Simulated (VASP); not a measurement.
Runs of VASP 6.6.1 on TiAu. The structure is hexagonal, space group P-6m2 (No. 187). Conventional cell: a = 2.986 Å, b = 2.986 Å, c = 4.554 Å, α = 90.00°, β = 90.00°, γ = 120.00°. Au (site symmetry -6m2) has 6 Ti at 2.86 Å and 6 Au at 2.99 Å as nearest neighbours. Ti (site symmetry -6m2) has 6 Au at 2.86 Å and 6 Ti at 2.99 Å as nearest neighbours. Measurements of this composition are mostly on another form, of space group No. 51.

```csv
level,gap on the mesh (eV),pressure (GPa),relaxed volume (Å³/atom)
SCAN,none,0.0,(a)
SCAN+D3,none,0.0,17.35
SCAN+D4,none,0.0,17.50
SCAN+D3(BJ),none,0.0,17.40
SCAN+rVV10,none,0.0,17.50
```

Alike in all rows: task relaxation of cell and atoms; potentials or basis VASP PAW PBE potentials, release 64 (Au, Ti_sv); no spin polarisation; cell relaxed; k mesh 10 × 10 × 6; cutoff (eV) 600; smearing fermi-dirac 0.05 eV.

**Question.** Estimate the missing entries.

**Answer.** (a) 17.64.

Caveats: the PAW data sets were made with another functional, which shifts forces and pressure a little; pairwise dispersion overbinds metals, which lowers pressure and volume (some runs).

A k mesh can miss the band edges, and the runs leave out spin-orbit coupling on Au.

A gap of «none» marks a metal or a gap under the smearing width.

Time and hardware: 5 timed runs behind this (inputs of 2 atoms) took 13 to 32 min of wall time each (median 22 min), on one MPI rank of Intel Xeon Platinum 8375C (Ice Lake). Among them: SCAN+D3 cell relaxation, 13 min; SCAN cell relaxation, 18 min; SCAN+D3(BJ) cell relaxation, 22 min; SCAN+D4 cell relaxation, 26 min. This isn't a like-for-like benchmark. The hosts were shared with other jobs.
